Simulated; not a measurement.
# C: pressure and largest V_zz against volume scale

All results are calculated. Periodic Kohn-Sham DFT of a crystal at fixed atoms, scaled to volume_scale times the given cell; pressure positive in compression, energy less spherical unpolarised free atoms, largest_vzz the field gradient of largest size among the nuclei.

The cell before it is scaled or strained (space group Fmmm, No. 69):
```
CELL_PARAMETERS angstrom
0.00000 2.12700 3.34800
1.22800 0.00000 3.34800
1.22800 2.12700 0.00000
ATOMIC_POSITIONS crystal
C 0.16667 0.83333 0.16667
C 0.83333 0.16667 0.83333
```

Settings of every row: method all-electron PAW; functional PBE; relativity scalar; k mesh 18x18x18; filling fermi-dirac; smearing width 0.05 eV; nucleus gaussian.

Atom start moment: 0 on all atoms.

Limits: a layered crystal: even scaling strains the bonds within the layers, so this curve is stiffer than the crystal under pressure; no gap: field gradients move with the k mesh; small gap, it may come from the mesh.

```
row  volume scale  V (Å³/atom)  pressure (GPa)  largest V_zz (1e21 V/m^2)
  1          0.94         8.22           24.56                      2.896
  2          0.96        8.395          17.266                      2.792
  3          0.98         8.57          10.606                       2.69
  4          0.99        8.657           7.496                       2.64
  5             1        8.745           4.524                      2.589
  6          1.01        8.832           1.683                       2.54
  7          1.02         8.92               ?                          ?
  8          1.04        9.095          -6.111                      2.392
```

Question: what pressure and largest V_zz should row 7 give?

Worked fit of pressure. Take u = (V_r/V)^(2/3) − 1 with V_r = 8.657 Å³ an atom, which is twice the finite (Eulerian) strain; such expansions in the strain, on which the Birch-Murnaghan equation of state is built, carry the rest volume and the bulk modulus. The shown rows have u = 0.03514, 0.0207, 0.00676, 0, -0.00672, -0.01325, -0.03237. Least squares give pressure = 7.5053 + 451.68 × u + 958.13 × u² GPa; a straight line predicts inner rows, each left out in turn, worse (root mean square 0.36 against 0.0094 GPa). The rows lie off it by 0.000, 0.000, 0.004, -0.009, 0.011, -0.006, 0.001 (root mean square 0.006 GPa). The pressure vanishes at u = -0.0172, or V = 8.886 Å³ an atom, and there the bulk modulus at fixed shape and fractions is B = −V dP/dV = (2/3)(1 + u) dP/du = 274 GPa. Letting shape and atoms relax would as a rule lower it, by much in layered, chain or molecular crystals. The withheld row has u = -0.01975, so the fit gives 7.5053 + 451.68 × (-0.01975) + 958.13 × (-0.01975)² = -1.042 GPa.

The calculation gave -1.033 GPa. The fit lies 0.009 GPa (0.029 % of the column's range) below it; its largest miss of a shown row is 0.011 GPa.

Worked fit of largest V_zz. Take t = volume scale − 0.99. The shown rows have t = -0.05, -0.03, -0.01, 0, 0.01, 0.02, 0.05. Least squares give largest V_zz = 2.6396 − 5.037 × t + 1.74 × t² 1e21 V/m^2; a straight line predicts inner rows, each left out in turn, worse (root mean square 0.0015 against 0.00047 1e21 V/m^2). All shown rows lie on it to the printed digit. The withheld row has t = 0.03, so the fit gives 2.6396 − 5.037 × (0.03) + 1.74 × (0.03)² = 2.490 1e21 V/m^2.

The calculation gave 2.49 1e21 V/m^2. The fit meets it to the printed digit.

Time and hardware: 8 timed runs behind this (inputs of 2 atoms) needed 28 to 53 s of wall time each (median 36 s), on one thread of Intel Xeon 6975P-C (Granite Rapids) or Intel Xeon Platinum 8488C (Sapphire Rapids). Launch command: `dft run input.yaml --threads 1 --pin off --max-ram 3072MiB --backend cpu --events-out ev --progress --plain --runs-dir out`. The hosts were shared, and the program was a development build.
